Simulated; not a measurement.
BaMg₂Sb₂ (started from an entry of an open crystallographic database) at its r2SCAN geometry, run in a plane-wave code at 4 levels of theory. No spin polarisation and no zero-point or thermal motion.

The LDA input:
```yaml
crystal:
  lattice:
    - [4.7904226743, 0.0, 0.0]
    - [-2.3952113371, 4.1486277308, 0.0]
    - [0.0, 0.0, 8.1913059074]
  atoms:
    - { symbol: Ba, position: [0.0, 0.0, 0.0] }
    - { symbol: Mg, position: [0.3333333333, 0.6666666667, 0.6231053311] }
    - { symbol: Mg, position: [0.6666666667, 0.3333333333, 0.3768946689] }
    - { symbol: Sb, position: [0.3333333333, 0.6666666667, 0.2692448011] }
    - { symbol: Sb, position: [0.6666666667, 0.3333333333, 0.7307551989] }
kpoints:
  mp_grid: { grid: [6, 6, 4] }
  band_path:
    path:
      - [0.0, 0.0, 0.0]
      - [0.5, 0.0, 0.0]
      - [0.3333333333, 0.3333333333, 0.0]
      - [0.0, 0.0, 0.5]
      - [0.5, 0.0, 0.5]
      - [0.3333333333, 0.3333333333, 0.5]
      - [0.0, 0.5, 0.0]
    npoints: 1
hamiltonian:
  xc: lda
scf:
  occupations: { method: fixed }
  n_extra_bands: 5
output:
  forces: true
  stress: true
  eigenvalues: true
```

Main results, then, where recorded, the levels near the gap in eV from the Fermi energy (columns number the bands from 0), one row a point of the path (Γ, M, K, A, L, H, M):
```
Crystal: 5 atoms, lattice volume = 162.791 Å³
Symmetry: 12 space group operations
Space group: P-3m1 (ITA 164)
```
```
Basis set: ecut = 420 eV, 3135 PW (Γ)
Bands: 35, of which v1, the nominal top of the filled ones, is band 30 counted from 1 (29 counted from 0)
k-points: 24 of 144
Free energy (F): -22258.439853 eV
Fermi energy:    6.514673 eV
--- Forces (eV/Å), atoms counted from 1 ---
  atom   1  Ba      0.00000      0.00000      0.00000
  atom   2  Mg      0.00000      0.00000      0.03124
  atom   3  Mg      0.00000      0.00000    -0.03124
  atom   4  Sb      0.00000      0.00000    -0.07779
  atom   5  Sb      0.00000      0.00000      0.07779
--- Stress (GPa, compression-positive) ---
       -2.215863       0.000000       0.000000
        0.000000      -2.215863       0.000000
        0.000000       0.000000      -2.442104
  P = ⅓ Tr σ = -2.2913 GPa (-22.913 kbar)
```
```tsv
band_25	band_26	band_27	band_28	band_29	band_30	band_31	band_32
-0.926	-0.926	-0.082	0.000	0.000	1.349	1.433	2.072
-2.950	-1.525	-1.504	-1.288	-0.984	0.822	2.628	2.935
-3.208	-2.704	-1.282	-1.282	-1.236	2.614	2.969	2.969
-1.751	-0.589	-0.589	-0.513	-0.513	1.342	2.244	2.471
-3.308	-1.762	-1.582	-0.601	-0.534	1.047	1.698	2.438
-3.143	-2.271	-1.927	-1.269	-1.269	2.024	2.024	3.555
-2.950	-1.525	-1.504	-1.288	-0.984	0.822	2.628	2.935
```

With LDA the valence top lies at Γ and the conduction bottom at M, 0.82 eV higher; the smallest vertical gap, at Γ, is 1.35 eV.

Q: In the first input these blocks are replaced (the band path and keys that only write files left aside):
```yaml
hamiltonian:
  xc: r2scan
```
What comes out?

A:
```
Basis set: ecut = 500 eV, 4103 PW (Γ)
Bands: 35, of which v1, the nominal top of the filled ones, is band 30 counted from 1 (29 counted from 0)
k-points: 24 of 144
Free energy (F): -22820.361862 eV
Fermi energy:    6.616441 eV
--- Forces (eV/Å), atoms counted from 1 ---
  atom   1  Ba      0.00000      0.00000      0.00000
  atom   2  Mg      0.00000      0.00000      0.00384
  atom   3  Mg      0.00000      0.00000    -0.00384
  atom   4  Sb      0.00000      0.00000      0.00402
  atom   5  Sb      0.00000      0.00000    -0.00402
--- Stress (GPa, compression-positive) ---
        0.004794       0.000000       0.000000
        0.000000       0.004794       0.000000
        0.000000       0.000000       0.003193
  P = ⅓ Tr σ = 0.0043 GPa (0.043 kbar)
```
```tsv
band_25	band_26	band_27	band_28	band_29	band_30	band_31	band_32
-0.938	-0.938	-0.080	0.000	0.000	2.021	2.042	2.627
-2.941	-1.569	-1.481	-1.332	-0.984	1.201	3.145	3.442
-3.214	-2.731	-1.299	-1.299	-1.268	3.067	3.452	3.452
-1.650	-0.569	-0.569	-0.537	-0.537	1.940	2.804	2.891
-3.342	-1.795	-1.620	-0.622	-0.549	1.426	2.105	3.135
-3.145	-2.323	-1.908	-1.293	-1.293	2.464	2.464	4.007
-2.941	-1.569	-1.481	-1.332	-0.984	1.201	3.145	3.442
```
r2SCAN gives an indirect gap of 1.20 eV, from Γ to M; the least direct gap is 1.97 eV at L. The mean stress is close to zero (0.00 GPa).

Q: Another run on the same cell gave
```
Basis set: ecut = 420 eV, 3135 PW (Γ)
Bands: 35, of which v1, the nominal top of the filled ones, is band 30 counted from 1 (29 counted from 0)
k-points: 14 of 72
hybrid outer 1: dexx = +1.141e-2 eV, tail = 9.22e-5 eV
hybrid outer 2: dexx = +6.345e-7 eV, tail = 2.92e-8 eV, Δε = 2.62e-3 eV, ΔF = 1.26e-3 eV/Å
Free energy (F): -22784.574541 eV
Fermi energy:    6.433765 eV
--- Forces (eV/Å), atoms counted from 1 ---
  atom   1  Ba      0.00000      0.00000      0.00000
  atom   2  Mg      0.00000      0.00000      0.01618
  atom   3  Mg      0.00000      0.00000    -0.01618
  atom   4  Sb      0.00000      0.00000    -0.01583
  atom   5  Sb      0.00000      0.00000      0.01583
--- Stress (GPa, compression-positive) ---
       -0.147146       0.000000       0.000000
        0.000000      -0.147146       0.000000
        0.000000       0.000000      -0.217462
  P = ⅓ Tr σ = -0.1706 GPa (-1.706 kbar)
```
```tsv
band_25	band_26	band_27	band_28	band_29	band_30	band_31	band_32
-1.002	-1.002	-0.094	0.000	0.000	2.120	2.141	2.796
-3.211	-1.720	-1.600	-1.431	-1.057	1.369	3.335	3.612
-3.501	-2.946	-1.418	-1.418	-1.383	3.232	3.722	3.722
-1.817	-0.608	-0.608	-0.570	-0.570	2.050	2.936	3.170
-3.645	-1.926	-1.734	-0.685	-0.605	1.636	2.259	3.228
-3.440	-2.497	-2.080	-1.385	-1.385	2.670	2.670	4.248
-3.211	-1.720	-1.600	-1.431	-1.057	1.369	3.335	3.612
```
Which level of theory and mesh gave it?

A: It is HSE06, judged by the exchange loop and the size of the gap (a near hybrid could fit too), on 6×6×2; the blocks that differ from the first input, but for the band path:
```yaml
kpoints:
  mp_grid: { grid: [6, 6, 2] }
hamiltonian:
  xc: hse06
```
With HSE06 the valence top lies at Γ and the conduction bottom at M, 1.37 eV higher; the smallest vertical gap, at Γ, is 2.12 eV. The mean stress, -0.2 GPa, is small, and the program warns that its thresholds are loose for a hybrid's stress.

Q: Another run on the same cell gave
```
Basis set: ecut = 420 eV, 3135 PW (Γ)
Bands: 35, of which v1, the nominal top of the filled ones, is band 30 counted from 1 (29 counted from 0)
k-points: 14 of 72
hybrid outer 1: dexx = +1.213e-3 eV, tail = 2.60e-6 eV
hybrid outer 2: dexx = +9.128e-9 eV, tail = 2.81e-9 eV, Δε = 5.66e-4 eV, ΔF = 1.07e-3 eV/Å
Free energy (F): -22774.736428 eV
Fermi energy:    6.531852 eV
--- Forces (eV/Å), atoms counted from 1 ---
  atom   1  Ba      0.00000      0.00000      0.00000
  atom   2  Mg      0.00000      0.00000      0.01816
  atom   3  Mg      0.00000      0.00000    -0.01816
  atom   4  Sb      0.00000      0.00000    -0.07021
  atom   5  Sb      0.00000      0.00000      0.07021
--- Stress (GPa, compression-positive) ---
        0.209810       0.000000       0.000000
        0.000000       0.209810       0.000000
        0.000000       0.000000       0.111377
  P = ⅓ Tr σ = 0.1770 GPa (1.770 kbar)
```
```tsv
band_25	band_26	band_27	band_28	band_29	band_30	band_31	band_32
-0.971	-0.971	-0.089	0.000	0.000	1.964	1.976	2.633
-3.084	-1.635	-1.559	-1.366	-1.030	1.290	3.177	3.466
-3.362	-2.837	-1.361	-1.361	-1.322	3.121	3.539	3.539
-1.784	-0.605	-0.605	-0.545	-0.545	1.900	2.780	3.007
-3.485	-1.856	-1.669	-0.646	-0.574	1.533	2.167	3.049
-3.299	-2.400	-2.011	-1.337	-1.337	2.540	2.540	4.124
-3.084	-1.635	-1.559	-1.366	-1.030	1.290	3.177	3.466
```
Which level of theory and mesh gave it?

A: It is DDH-PBE0, judged by the exchange loop and the size of the gap (a near hybrid could fit too), on 6×6×2; the blocks that differ from the first input, but for the band path:
```yaml
crystal:
  host: atoms
kpoints:
  mp_grid: { grid: [6, 6, 2] }
hamiltonian:
  xc:
    exchange: pbe
    correlation: pbe
    exx: { coeff: inverse_dielectric }
```
With DDH-PBE0 the valence top lies at Γ and the conduction bottom at M, 1.29 eV higher; the smallest vertical gap, at Γ, is 1.96 eV. The mean stress, +0.2 GPa, is small, and the program warns that its thresholds are loose for a hybrid's stress.

Small level splittings and stresses of the hybrids carry the error of their coarser meshes.

Totals of different functionals can't be compared.

Spin-orbit coupling is left out, which matters wherever the heavy atoms make up the band edges.

The meshes of the hybrids are coarse, so their gaps aren't converged to the digits shown.

Cost: 8 timed runs behind this (inputs of 5 atoms) took 3.5 s to 2.6 min of wall time each (median 15 s), on 2 threads of AMD EPYC 7R13 (Zen 3), plus one NVIDIA H100 GPU for 2 of the runs. Of these: LDA single point, 3.5 s on 2 threads; PBE band structure, 6.4 s on 2 threads; r2SCAN single point, 6.9 s on 2 threads; PBE relaxation, 12 s on 2 threads; r2SCAN relaxation, 18 s on 2 threads; HSE06 single point, 37 s on one NVIDIA H100 GPU, with 2 threads. Launch command of the longest: `dft run input.yaml --threads 2 --pin off --max-ram 20275MiB --backend cpu --events-out ev --progress --plain --runs-dir out`. The times give a sense of scale, and aren't a controlled comparison. The machines were shared with other jobs. The program was a development build.
